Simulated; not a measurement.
A crystal relaxed with r2SCAN has space group Cmcm (No. 63) and a = 5.745 Å, b = 8.523 Å, c = 6.644 Å.

```tsv
atom	site	x	y	z
V	4c	0.5000	0.8599	0.2500
Xx	4a	0.0000	0.0000	0.5000
O	8f	0.5000	0.2520	0.5457
O	8g	0.7569	0.0248	0.7500
```

With r2SCAN the gap is 3.60 eV and direct, at Y. With HSE06 the gap is 4.71 eV and direct, at Y. Meshes: r2SCAN 6×6×4, HSE06 4×4×2. r2SCAN's ε∞ is 4.0, 3.8 and 3.7 along x, y and z.

Question: Which element is Xx?
A. B
B. Tl
C. In
D. Al

Answer: C. Xx is In: VInO4 (Cmcm) from a database structure. Around V lie 4 O at 1.66–1.77 Å; around In lie 6 O at 2.14–2.18 Å; around O lie 1 V at 1.66 Å and 1 In at 2.14 Å; around O lie 1 V at 1.77 Å and 2 In at 2.18 Å.

The values are computed, spin-unpolarised, and not measurements.

No spin-orbit coupling is included; it can move band edges with weight on the heavy atoms by tenths of an eV.

The meshes of the hybrids are coarse, so their gaps aren't converged to the digits shown.

For a response run the program warns that the ground state's bands aren't all converged, so ε∞ carries an extra error.

Cost: 7 timed runs behind this (inputs of 12 atoms) took 6.4 to 69 s of wall time each (median 19 s), on one NVIDIA H100 GPU, with 2 threads of AMD EPYC 7R13 (Zen 3). The hosts were shared with other jobs. The program was a development build.
